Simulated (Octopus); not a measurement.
## SnSeS: single point with PBEsol

Crystal: SnSeS.

```
CELL_PARAMETERS angstrom
3.76020 0.00000 0.00000
-1.88010 3.25643 0.00000
0.00000 0.00000 6.36403
ATOMIC_POSITIONS crystal
Sn 0.33333 0.66667 0.00765
Se 0.00000 0.00000 0.75771
S 0.66667 0.33333 0.23464
```

The cell comes from a database or a generator and needn't be the stable form of this composition.

| Quantity | Value |
| --- | --- |
| Program | Octopus 16.4 |
| Task | single point |
| Functional | PBEsol |
| Potentials or basis | pseudodojo_pbesol (PseudoDojo 0.4, PBEsol) |
| Grid spacing | 0.121 × 0.121 × 0.122 Å |
| k mesh | 8 × 8 × 4 |
| Occupations | fermi-dirac, width 0.05 eV |
| Spin | no spin polarisation |
| Eigensolver | chebyshev_filter |
| k-point symmetries used | yes |
| ConvRelDens | 3e-07 |
| ExtraStates | 7 |
| DerivativesOrder | 8 |

The largest force is 0.077 eV/Å. The band gap on the k mesh is 0.92 eV, indirect (least direct gap 1.30 eV).

Forces on the atoms (eV/Å):
```
Sn   0.000  0.000  0.005
Se   0.000  0.000 -0.077
S    0.000  0.000  0.072
```

Levels at points of the mesh, in eV from the valence-band top:
```tsv
k point	band 14	band 15	band 16	band 17	band 18	band 19	band 20	band 21	band 22	band 23
(0.00, 0.00, 0.00)	-0.92	-0.92	-0.30	-0.05	-0.05	1.26	3.20	4.84	4.84	7.96
(0.00, 0.00, 0.50)	-1.78	-0.94	-0.94	0.00	0.00	2.29	3.22	4.68	4.68	8.38
(0.50, 0.00, 0.00)	-4.42	-2.63	-2.54	-0.96	-0.32	1.15	4.00	5.66	5.77	6.87
(0.50, 0.00, 0.50)	-4.69	-2.46	-2.02	-0.74	-0.52	0.92	4.32	5.10	5.89	6.30
```

Run time: 14 min on 1 thread of Intel(R) Xeon(R) Platinum 8259CL CPU @ 2.50GHz (Skylake/Cascade Lake), with other jobs on the host, peak memory 1.9 GiB.

Caveat: spin-orbit coupling is left out, which moves the levels of the heavy elements. A k mesh can miss the band edges.
